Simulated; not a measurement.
# ZrPt under compression and expansion

```
CELL_PARAMETERS angstrom
3.31000 0.00000 0.00000
0.00000 3.31000 0.00000
0.00000 0.00000 3.31000
ATOMIC_POSITIONS crystal
Zr 0.50000 0.50000 0.50000
Pt 0.00000 0.00000 0.00000
```

The geometry is COD entry 1523369, unchecked; take it as a test cell.

Spin–orbit coupling is left out, though it moves levels of the heavy atoms by tenths of an eV or more.

Levels of theory: DFT, PBE, all-electron LAPW, scalar-relativistic; DFT, PBE, PAW with the program's default frozen-core files, scalar-relativistic.

For LAPW: a Γ-centred 11×11×11 k mesh, Fermi–Dirac smearing of 0.08 eV, basis error target 0.25 meV/atom, no spin polarisation. PAW takes a cutoff of 420 eV at this cell. The runs share mesh, smearing and spin set-up. Plane-wave (PAW) pressures include the program's estimate of the Pulay term.

The cell above is scaled evenly, with fractional coordinates and shape held.

| V/V(cell) | V (Å³/atom) | P, LAPW (GPa) | P, PAW (GPa) | free energy over the lowest listed, PAW (meV/atom) |
| --- | --- | --- | --- | --- |
| 0.9600 | 17.407 | 16.17 | 16.17 | 69.6 |
| 0.9800 | 17.770 | 11.57 | 11.57 | 38.3 |
| 1.0000 | 18.132 | 7.42 | 7.41 | 16.9 |
| 1.0200 | 18.495 | 3.67 | 3.67 | 4.4 |
| 1.0400 | 18.858 | 0.29 | 0.29 | 0.0 |

Run times: 10 timed runs behind this (inputs of 2 atoms) took 6 to 67 s of wall time each (median 35 s), on one thread of Intel Xeon Platinum 8175M (Skylake/Cascade Lake). Launch command: `dft run input.yaml --threads 1 --pin off --max-ram 2048MiB --backend cpu --events-out ev --progress --plain --runs-dir out`. The hosts were shared with other jobs. The program was a development build.
